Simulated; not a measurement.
# VPt3 (Pm-3m): equation of state

Aim: energy against volume of VPt3 in PBE, for its equilibrium volume and stiffness.

Program: an electronic-structure code. These are calculated values, not measurements. Logs are shortened: lines on timing, memory, paths and dates and some standing lists are left out, and cuts for length are marked.

### 1 Starting point

It takes space group Pm-3m (No. 221, cubic). The conventional cell has a = 3.870 Å, b = 3.870 Å, c = 3.870 Å, α = 90.00°, β = 90.00°, γ = 90.00°. Pt (site symmetry 4/mmm) is surrounded by 8 Pt at 2.74 Å and 4 V at 2.74 Å. V (site symmetry m-3m) has 12 Pt at 2.74 Å as nearest neighbours.

### 2 Single point, PBE, collinear spin, ferromagnetic start, 13.62 Å³/atom (volume scaled by 0.94)

The input, input.yaml:

```yaml
crystal:
  lattice:
    - [3.7909982407, 0.0, 0.0]
    - [0.0, 3.7909982407, 0.0]
    - [0.0, 0.0, 3.7909982407]
  atoms:
    - { symbol: Pt, position: [0.5, 0.5, 0.0] }
    - { symbol: Pt, position: [0.5, 0.0, 0.5] }
    - { symbol: Pt, position: [0.0, 0.5, 0.5] }
    - { symbol: V, position: [0.0, 0.0, 0.0], spin: 2.0 }
hamiltonian:
  xc: pbe
  pseudopotentials: { kind: paw }
magnetization:
  spin_polarized: true
kpoints:
  mp_grid: { grid: [7, 7, 7] }
scf:
  occupations: { method: fermi_dirac, width: 0.05 }
output:
  forces: true
  stress: true
  eigenvalues: true
```

Potentials or basis: built-in PAW.

The run is started by

```sh
$ dft run input.yaml --threads 2 --pin off --max-ram 5120MiB --backend cpu --events-out ev --progress --plain --runs-dir out
```

Standard output:

```text
Warning: RAYON_NUM_THREADS=2 ignored (pool sized by the plan → 2); use --threads N
Engine: dft, aarch64-unknown-linux-gnu
Pseudopotentials: kind: paw
Pseudopotential: Pt, paw, valence charge 18, recommended cutoff 420 eV (normal), Pt.paw
Pseudopotential: V, paw, valence charge 13, recommended cutoff 420 eV (normal), V.paw
Functional definition: PBE
  parameter kappa = 0.804
  parameter beta = 0.06672455060314922
  exchange = pbe_x(kappa = kappa, mu = beta*pi^2/3)
  correlation = pbe_c(beta = beta)
Crystal: 4 atoms, lattice volume = 54.483 Å³
Basis set: ecut = 420 eV, 1045 PW (Γ), exchange–correlation on 54×54×54 points (8 copies of the dense FFT grid, shifted against one another)
Bands: 42, of which v1, the nominal top of the filled ones, is band 34 counted from 1 (33 counted from 0)
Symmetry: 48 space group operations
Space group: Pm-3m (ITA 221), of the structure as read, at distance tolerance 3.8e-5 Å
Magnetic group: BNS 221.92 (UNI 1594), of the structure as read, at distance tolerance 3.8e-5 Å
k-points: 20 of 343
Non-local potential: Pt, projectors of the file, l = 0: 3, l = 1: 2, l = 2: 2, l = 3: 1
Non-local potential: V, projectors of the file, l = 0: 3, l = 1: 2, l = 2: 3, l = 3: 1
PAW form: soft (Blöchl's): semilocal exchange-correlation on the pseudo side does not see the compensation charge
PAW one-centre angular grid: Pt, 590 points (default); XC on 64 Gauss nodes
PAW one-centre angular grid: V, 590 points (default); XC on 64 Gauss nodes
Initial density: superposition of atomic densities (chi_scale 0.1, normalization cell, long waves kept (reshape's long-wave potential 0.00 eV rms))
Starting moments: Σ|m| = 2 μB on 1 of 4 sites
Initial wavefunctions: pseudopotential atomic-orbital guess
Functional: x = pbe(κ = 0.804, μ = 0.2195149727645171), c = pbe(β = 0.06672455060314922)
SCF iter   1: F=—  HF=-40485.029712 eV  |F-HF|=—  |Δ(HF+E_count)|=         —  Δρ=8.19e-2 (↑8.19e-2 ↓8.08e-2)  dr2=2.14e1  dr2_m=2.38e-2  M=1.817 μB ∫|m|=2.027 μB  β_m=0.30  ethr=3.10e-3  ⟨swp⟩=5.6  Hψ=5425  notcnv=0  defer=7
[... 9 lines left out ...]
SCF iter   8: F=—  HF=-40482.751542 eV  |F-HF|=—  |Δ(HF+E_count)|=   3.35e-5  Δρ=2.14e-4 (↑2.14e-4 ↓6.19e-5)  dr2=4.84e-5  dr2_m=3.84e-6  M=1.270 μB ∫|m|=1.692 μB  β_m=0.97  ethr=4.67e-7  ⟨swp⟩=2.0  Hψ=2445  notcnv=0  defer=47
SCF iter   9: F=—  HF=-40482.751543 eV  |F-HF|=—  |Δ(HF+E_count)|=   9.13e-7  Δρ=4.94e-5 (↑4.94e-5 ↓1.92e-5)  dr2=2.68e-6  dr2_m=1.77e-7  M=1.271 μB ∫|m|=1.692 μB  β_m=0.98  ethr=7.22e-8  ⟨swp⟩=1.7  Hψ=1751  notcnv=0  defer=47
SCF iter  10: F=—  HF=-40482.751543 eV  |F-HF|=—  |Δ(HF+E_count)|=   9.43e-8  Δρ=4.00e-6 (↑4.00e-6 ↓2.96e-6)  dr2=3.74e-8  dr2_m=3.46e-10  M=1.271 μB ∫|m|=1.693 μB  β_m=0.99  ethr=4.00e-9  ⟨swp⟩=2.2  Hψ=2336  notcnv=0  defer=47
SCF iter  11: F=-40482.751543 eV  HF=-40482.751543 eV  |F-HF|=1.06e-8  |Δ(HF+E_count)|=   3.09e-9  Δρ=2.36e-6 (↑2.36e-6 ↓1.17e-6)  dr2=1.16e-8  dr2_m=2.13e-10  M=1.271 μB ∫|m|=1.692 μB  ethr=5.58e-11  ⟨swp⟩=6.3  Hψ=5726  notcnv=0
SCF 1 converged in 11 iterations: F = -40482.751543 eV  dr2 = 1.16e-8
SCF converged after 11 iterations
Magnetization: 1.2711 μB (34.1355 up, 32.8645 down)
Absolute magnetization: 1.6939 μB (∫|ρ↑−ρ↓|, with the PAW one-centre terms)
Spin contamination: 0.1223 ħ² per cell (⟨S²⟩ above its minimum at these occupations)
Per-site moments (μB) at R_I (Å): [(-0.06165361960284926, 1.1057642324294121), (-0.06165361960284931, 1.1057642324294121), (-0.06165361960284919, 1.1057642324294121), (1.3365308976134045, 1.1057642324294121)]
Free energy (F): -40482.751543 eV
Harris-Foulkes:  -40482.751543 eV  (|F-HF|=1.06e-8)
Internal energy: -40482.722968 eV  (E = F + TS)
E sigma→0 (E₀):  -40482.737255 eV
Entropy (-TS):   -0.028574 eV (-7.144 meV/atom)
Fermi energy:    24.570188 eV
--- Per-component energies (eV) ---
  E_band       = -422.516776
  E_kinetic    = 2262.951428
  E_local      = -5004.444847  (includes V_loc(G=0)·N_el)
  E_nonlocal   = 551.438138
  E_hartree    = 1957.871142
  E_xc         = -922.665749
  E_vxc        = -1083.189521  (∫ρ·V_xc dr)
  E_paw        = -29475.567079  (= ΣΔE_a)
  E_vpaw       = -1065.015107  (= ΣTr[D̂ρ^β])
  E_aug_tail   = 0.000792  (compensation charges beyond the density's cutoff)
  E_ewald      = -9852.306793
  E_smearing   = -0.028574  (= −TS)
  E_closure    = 0.000000  (closes the sum)
  Σ components = -40482.751543   (vs F -40482.751543, Δ=0.00e0)
--- Forces (eV/Å), atoms counted from 1 ---
  atom   1  Pt    -0.00000000     0.00000000     0.00000000
  atom   2  Pt     0.00000000    -0.00000000     0.00000000
  atom   3  Pt     0.00000000     0.00000000     0.00000000
  atom   4  V     -0.00000000     0.00000000    -0.00000000
  max |Σ_I F_I| component: 8.66e-29 eV/Å
--- Stress (GPa, compression-positive) ---
       30.939062      -0.000000       0.000000
        0.000000      30.939062       0.000000
        0.000000       0.000000      30.939062
  P = ⅓ Tr σ = 30.9391 GPa (309.391 kbar)
--- Band table (eV; the first three rows and the last of 40) ---
  k-point 0 ↑: bands = ["-74.6213", "-74.5666", "-74.5666", "-40.8117", "-29.0797", "-29.0797", "-29.0797", "-28.7900", "-28.7900", "-28.7900", "-28.6182", "-28.6182", "-28.6182", "-14.6594", "-14.6594", "-14.6594", "13.6918", "16.3810", "16.9736", "16.9736", "17.2307", "17.2307", "17.2307", "20.7345", "20.7345", "20.7345", "22.9006", "22.9006", "24.3487", "24.9509", "24.9509", "24.9509", "25.3997", "25.3997", "26.1002", "26.1002", "26.1002", "26.2176", "26.2176", "26.2176", "33.9234", "33.9234"]
  k-point 1 ↑: bands = ["-74.6189", "-74.5690", "-74.5666", "-40.8118", "-29.0668", "-29.0668", "-29.0580", "-28.7938", "-28.7938", "-28.7911", "-28.6421", "-28.6276", "-28.6276", "-14.6641", "-14.6605", "-14.6605", "13.9824", "16.5730", "17.0802", "17.2178", "17.3382", "17.4179", "17.4179", "20.5491", "20.8307", "20.8307", "22.6386", "22.9512", "23.6752", "23.6752", "24.0552", "24.8451", "24.9518", "25.2685", "25.3565", "25.4123", "25.4123", "26.0984", "27.9923", "27.9923", "33.5397", "34.3793"]
  k-point 2 ↑: bands = ["-74.6124", "-74.5755", "-74.5666", "-40.8120", "-29.0337", "-29.0337", "-28.9965", "-28.8065", "-28.8065", "-28.7936", "-28.7084", "-28.6489", "-28.6489", "-14.6746", "-14.6629", "-14.6629", "14.7922", "17.0606", "17.3218", "17.6307", "17.8846", "17.9673", "17.9673", "20.0870", "20.9685", "20.9685", "21.9390", "22.1428", "22.1428", "22.8108", "22.9640", "23.3257", "24.6300", "24.6300", "24.7153", "24.9537", "25.0002", "26.0951", "30.0982", "30.0982", "32.8685", "34.1251"]
  k-point 19 ↓: bands = ["-74.6200", "-74.6173", "-74.6173", "-39.4330", "-29.2560", "-29.0621", "-29.0609", "-29.0609", "-28.7009", "-28.7009", "-28.6810", "-28.6779", "-28.6779", "-13.3090", "-13.3069", "-13.3069", "16.5586", "16.7605", "16.7605", "17.1102", "19.6975", "19.6975", "19.9245", "20.4401", "20.8243", "20.8243", "21.5105", "21.5105", "22.6866", "22.8916", "22.8916", "23.6664", "24.3775", "25.1167", "25.1167", "26.1149", "26.1149", "26.6868", "26.8602", "26.8602", "31.0658", "31.0658"]
```

Wall time 4.1 s (2 threads of Arm Neoverse V1, shared host); peak memory 0.39 GiB.

What came out:

| Quantity | Value |
| --- | --- |
| Free energy | -40482.7515 eV |
| Pressure | 30.9 GPa |
| Band gap on the k mesh | none (metal or under the smearing width) |
| Net moment | 1.27 μB per cell |
| Absolute moment | 1.69 μB per cell |
| Site moments | Pt -0.06; V +1.34 μB |

### 3 Single point, PBE, collinear spin, ferromagnetic start, 13.91 Å³/atom (volume scaled by 0.96)

Edit input.yaml of step 2 so:

```diff
@@ -2,5 +2,5 @@
   lattice:
-    - [3.7909982407, 0.0, 0.0]
-    - [0.0, 3.7909982407, 0.0]
-    - [0.0, 0.0, 3.7909982407]
+    - [3.8176962911, 0.0, 0.0]
+    - [0.0, 3.8176962911, 0.0]
+    - [0.0, 0.0, 3.8176962911]
   atoms:
@@ -23 +23,5 @@
   eigenvalues: true
+  write_density: true
+  write_potential: true
+  elf: true
+  volumetric_format: npy
```

Potentials or basis: built-in PAW.

The run is started by

```sh
$ dft run input.yaml --threads 2 --pin off --max-ram 5120MiB --backend cpu --events-out ev --progress --plain --runs-dir out
```

It took 5.2 s on 2 threads of Arm Neoverse V1, shared host; peak memory 0.4 GiB.

It converged, with:

```yaml
Free_energy: -40482.9467 eV
Pressure: 23.2 GPa
Band_gap_on_the_k_mesh: none (metal or under the smearing width)
Net_moment: 1.28 μB per cell
Absolute_moment: 1.74 μB per cell
Site_moments: Pt -0.07; V +1.36 μB
```

### 4 Single point, PBE, collinear spin, ferromagnetic start, 14.20 Å³/atom (volume scaled by 0.98)

Edit input.yaml of step 3 so:

```diff
@@ -2,5 +2,5 @@
   lattice:
-    - [3.8176962911, 0.0, 0.0]
-    - [0.0, 3.8176962911, 0.0]
-    - [0.0, 0.0, 3.8176962911]
+    - [3.844026063, 0.0, 0.0]
+    - [0.0, 3.844026063, 0.0]
+    - [0.0, 0.0, 3.844026063]
   atoms:
```

The run is started by

```sh
$ dft run input.yaml --threads 2 --pin off --max-ram 5120MiB --backend cpu --events-out ev --progress --plain --runs-dir out
```

Wall time 5.2 s (2 threads of Arm Neoverse V1, shared host); peak memory 0.4 GiB.

The run converged. Its results:

```yaml
Free_energy: -40483.0888 eV
Pressure: 16.2 GPa
Band_gap_on_the_k_mesh: none (metal or under the smearing width)
Net_moment: 1.29 μB per cell
Absolute_moment: 1.78 μB per cell
Site_moments: Pt -0.07; V +1.39 μB
```

### 5 Single point, PBE, collinear spin, ferromagnetic start, 14.49 Å³/atom

Edit input.yaml of step 4 so:

```diff
@@ -2,5 +2,5 @@
   lattice:
-    - [3.844026063, 0.0, 0.0]
-    - [0.0, 3.844026063, 0.0]
-    - [0.0, 0.0, 3.844026063]
+    - [3.87, 0.0, 0.0]
+    - [0.0, 3.87, 0.0]
+    - [0.0, 0.0, 3.87]
   atoms:
@@ -23,5 +23 @@
   eigenvalues: true
-  write_density: true
-  write_potential: true
-  elf: true
-  volumetric_format: npy
```

The run is started by

```sh
$ dft run input.yaml --threads 2 --pin off --max-ram 5120MiB --backend cpu --events-out ev --progress --plain --runs-dir out
```

Run time: 4.1 s. Hardware: 2 threads of Arm Neoverse V1, shared host; peak memory 0.4 GiB.

Results (log left out):

```
Free energy            : -40483.1836 eV
Pressure               : 10.1 GPa
Band gap on the k mesh : none (metal or under the smearing width)
Net moment             : 1.29 μB per cell
Absolute moment        : 1.83 μB per cell
Site moments           : Pt -0.08; V +1.42 μB
```

### 6 Single point, PBE, collinear spin, ferromagnetic start, 14.78 Å³/atom (volume scaled by 1.02)

Edit input.yaml of step 5 so:

```diff
@@ -2,5 +2,5 @@
   lattice:
-    - [3.87, 0.0, 0.0]
-    - [0.0, 3.87, 0.0]
-    - [0.0, 0.0, 3.87]
+    - [3.895629886, 0.0, 0.0]
+    - [0.0, 3.895629886, 0.0]
+    - [0.0, 0.0, 3.895629886]
   atoms:
```

Potentials or basis: built-in PAW.

The run is started by

```sh
$ dft run input.yaml --threads 2 --pin off --max-ram 5120MiB --backend cpu --events-out ev --progress --plain --runs-dir out
```

Run time: 4.1 s. Hardware: 2 threads of Arm Neoverse V1, shared host; peak memory 0.4 GiB.

The run converged. Its results:

```
Free energy            : -40483.2365 eV
Pressure               : 4.6 GPa
Band gap on the k mesh : none (metal or under the smearing width)
Net moment             : 1.30 μB per cell
Absolute moment        : 1.88 μB per cell
Site moments           : Pt -0.09; V +1.44 μB
```

### 7 Single point, PBE, collinear spin, ferromagnetic start, 15.07 Å³/atom (volume scaled by 1.04)

Edit input.yaml of step 6 so:

```diff
@@ -2,5 +2,5 @@
   lattice:
-    - [3.895629886, 0.0, 0.0]
-    - [0.0, 3.895629886, 0.0]
-    - [0.0, 0.0, 3.895629886]
+    - [3.9209268928, 0.0, 0.0]
+    - [0.0, 3.9209268928, 0.0]
+    - [0.0, 0.0, 3.9209268928]
   atoms:
```

The run is started by

```sh
$ dft run input.yaml --threads 2 --pin off --max-ram 5120MiB --backend cpu --events-out ev --progress --plain --runs-dir out
```

Run time: 4.3 s. Hardware: 2 threads of Arm Neoverse V1, shared host; peak memory 0.4 GiB.

Results (log left out):

```
Free energy            : -40483.2522 eV
Pressure               : -0.2 GPa
Band gap on the k mesh : none (metal or under the smearing width)
Net moment             : 1.30 μB per cell
Absolute moment        : 1.93 μB per cell
Site moments           : Pt -0.10; V +1.47 μB
```

### 8 Single point, PBE, collinear spin, ferromagnetic start, 15.36 Å³/atom (volume scaled by 1.06)

Edit input.yaml of step 7 so:

```diff
@@ -2,5 +2,5 @@
   lattice:
-    - [3.9209268928, 0.0, 0.0]
-    - [0.0, 3.9209268928, 0.0]
-    - [0.0, 0.0, 3.9209268928]
+    - [3.9459016228, 0.0, 0.0]
+    - [0.0, 3.9459016228, 0.0]
+    - [0.0, 0.0, 3.9459016228]
   atoms:
```

The run is started by

```sh
$ dft run input.yaml --threads 2 --pin off --max-ram 5120MiB --backend cpu --events-out ev --progress --plain --runs-dir out
```

Wall time 4.5 s (2 threads of Arm Neoverse V1, shared host); peak memory 0.4 GiB.

Results (log left out):

| Property | Result |
| --- | --- |
| Free energy | -40483.2349 eV |
| Pressure | -4.5 GPa |
| Band gap on the k mesh | none (metal or under the smearing width) |
| Net moment | 1.31 μB per cell |
| Absolute moment | 1.99 μB per cell |
| Site moments | Pt -0.10; V +1.50 μB |

### 9 Equation of state, PBE, collinear spin, ferromagnetic start

Potentials or basis: built-in PAW.

No new run: the results of the series are fitted here.

Results:

| Property | Result |
| --- | --- |
| Equilibrium volume | 15.06 Å³/atom |
| Bulk modulus | 238 GPa |
| Pressure derivative of the bulk modulus | 5.2 |

Energy against volume, from the lowest point:
```tsv
volume (Å³/atom)	energy (meV/atom)
13.621	125.16
13.911	76.37
14.200	40.86
14.490	17.15
14.780	3.91
15.070	0.00
15.360	4.32
```

The run has no spin-orbit coupling, so splittings on Pt are missing. Zero-point motion and thermal expansion aren't in these numbers.
